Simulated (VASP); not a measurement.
# Band structure: which k mesh is enough?

VASP 6.6.1, band structure with PBE. Wanted: band energies at the path's corners within 0.02 eV.

For each material the setting was tightened step by step while the others stayed fixed. A value counts as enough if it and every tighter one keep the quantity within half of the tolerance of the tightest run.

| Material | k mesh (largest spacing, 1/Å) |
|---|---|
| Ca (Im-3m) | 14 × 14 × 14 (0.14) |
| Re (Fm-3m) | 19 × 19 × 19 (0.15) |
| Co (P6_3/mmc) | 17 × 17 × 9 (0.17) |
| Ta (Fm-3m) | 15 × 15 × 15 (0.17) |
| Zr (Im-3m) | 14 × 14 × 14 (0.18) |
| La (Im-3m) | 10 × 10 × 10 (0.21) |
| Pd (P6_3/mmc) | 12 × 12 × 7 (0.22) |
| Cs (Im-3m) | 6 × 6 × 6 (0.24) |

The spacing is the largest over the three reciprocal axes, with the factor 2π.

## The tuned input of one series: Pd (P6_3/mmc), band structure

PBE; PAW potentials Pd (PBE set).

INCAR:
```
SYSTEM = Pd
ALGO     = Normal         ! electronic algorithm
EDIFF    = 0.001          ! SCF threshold, eV
ENCUT    = 320            ! plane-wave cutoff, eV
GGA      = PE             ! functional
GGA_COMPAT= .False.      
ISMEAR   = 2              ! smearing method
LASPH    = .True.         ! aspherical terms in the spheres
LCHARG   = .False.        ! write CHGCAR
LMAXMIX  = 4              ! l up to which the mixer works
LREAL    = .False.        ! projectors in reciprocal space
LWAVE    = .False.        ! write WAVECAR
NBANDS   = 22             ! bands
NELM     = 120            ! most SCF steps
PREC     = SingleN        ! precision mode
SIGMA    = 0.2            ! smearing width, eV
```

KPOINTS:
```
Automatic mesh
0
Gamma
  12 12 7
  0 0 0
```

KPOINTS_OPT:
```
path GMKGALHA,LM,KH
12
line-mode
reciprocal
 0.0000000000  0.0000000000  0.0000000000  G
 0.5000000000  0.0000000000  0.0000000000  M

 0.5000000000  0.0000000000  0.0000000000  M
 0.3333333333  0.3333333333  0.0000000000  K

 0.3333333333  0.3333333333  0.0000000000  K
 0.0000000000  0.0000000000  0.0000000000  G

 0.0000000000  0.0000000000  0.0000000000  G
 0.0000000000  0.0000000000  0.5000000000  A

 0.0000000000  0.0000000000  0.5000000000  A
 0.5000000000  0.0000000000  0.5000000000  L

 0.5000000000  0.0000000000  0.5000000000  L
 0.3333333333  0.3333333333  0.5000000000  H

 0.3333333333  0.3333333333  0.5000000000  H
 0.0000000000  0.0000000000  0.5000000000  A

 0.5000000000  0.0000000000  0.5000000000  L
 0.5000000000  0.0000000000  0.0000000000  M

 0.3333333333  0.3333333333  0.0000000000  K
 0.3333333333  0.3333333333  0.5000000000  H
```

POSCAR:
```
Pd
1.0
    2.7836650458      0.0000000000      0.0000000000
   -1.3918325229      2.4107246453      0.0000000000
    0.0000000000      0.0000000000      4.6288930000
Pd
2
Direct
    0.3333333333      0.6666666667      0.2500000000
    0.6666666667      0.3333333333      0.7500000000
```

Commands:
```
cat potpaw_PBE.64/Pd/POTCAR > POTCAR
mpirun -np 1 vasp_std > vasp.out
```

Run times: 8 timed runs behind this (PBE relaxation) took 5 to 23 min of wall time each (median 9.5 min), on 1 to 2 MPI ranks of various AMD EPYC and Intel Xeon processors. The hosts were shared with other jobs.
